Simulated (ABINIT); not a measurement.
SbAs:

```
CELL_PARAMETERS angstrom
2.03271 1.17359 3.71659
-2.03271 1.17359 3.71659
0.00000 -2.34718 3.71659
ATOMIC_POSITIONS crystal
Sb 0.77090 0.77090 0.77090
As 0.22910 0.22910 0.22910
```

The cell is a database's computed one.

* Program: ABINIT 10.8.3 (patched build)
* Task: relaxation of cell and atoms
* Functional: PBEsol
* Potentials or basis: JTH PAW PBE v2.0 sp
* Cutoff: 408 eV
* k mesh: 6 × 6 × 6
* Occupations: fermi-dirac, width 0.05 eV
* Spin: no spin polarisation

At the start: pressure -1.5 GPa; volume 26.60 Å³/atom.

Q: Where does the relaxation end?

A: Over 11 steps the energy falls by 11.9 meV/atom and the volume is 25.26 Å³/atom (-5.0 %); space group R3m (No. 160, to 0.05 Å).

Step by step:
```csv
step,energy change (eV),largest force (eV/Å),pressure (GPa),volume (Å³)
1,0.0000,0.1122,-1.55,53.20
2,-0.0027,0.1281,-1.31,52.95
3,-0.0139,0.2268,0.69,50.94
4,-0.0156,0.1979,0.64,50.87
5,-0.0227,0.0339,0.13,50.46
6,-0.0230,0.0500,0.02,50.49
7,-0.0234,0.0590,-0.08,50.51
8,-0.0237,0.0451,-0.12,50.53
9,-0.0239,0.0168,-0.07,50.54
10,-0.0239,0.0020,-0.01,50.53
11,-0.0239,0.0000,0.00,50.52
```

Final structure:
```yaml
crystal:
  lattice:
    - [2.02827, 1.17102, 3.54536]
    - [-2.02827, 1.17102, 3.54536]
    - [0.00000, -2.34204, 3.54536]
  atoms:
    - { symbol: Sb, position: [0.76729, 0.76729, 0.76729] }
    - { symbol: As, position: [0.23272, 0.23272, 0.23272] }
```

Caveat: the PAW data sets were made with another functional, which shifts forces and pressure a little; this set keeps more shells in the core, which shifts pressures and gaps.

A run of the PBEsol cell relaxation behind this (2 atoms in its input) took 2 min (wall time) on 4 MPI ranks of AMD EPYC 7571. The command was `mpirun --bind-to none -np 4 abinit run.abi > log 2>&1`. The host was shared, so the time is rough.
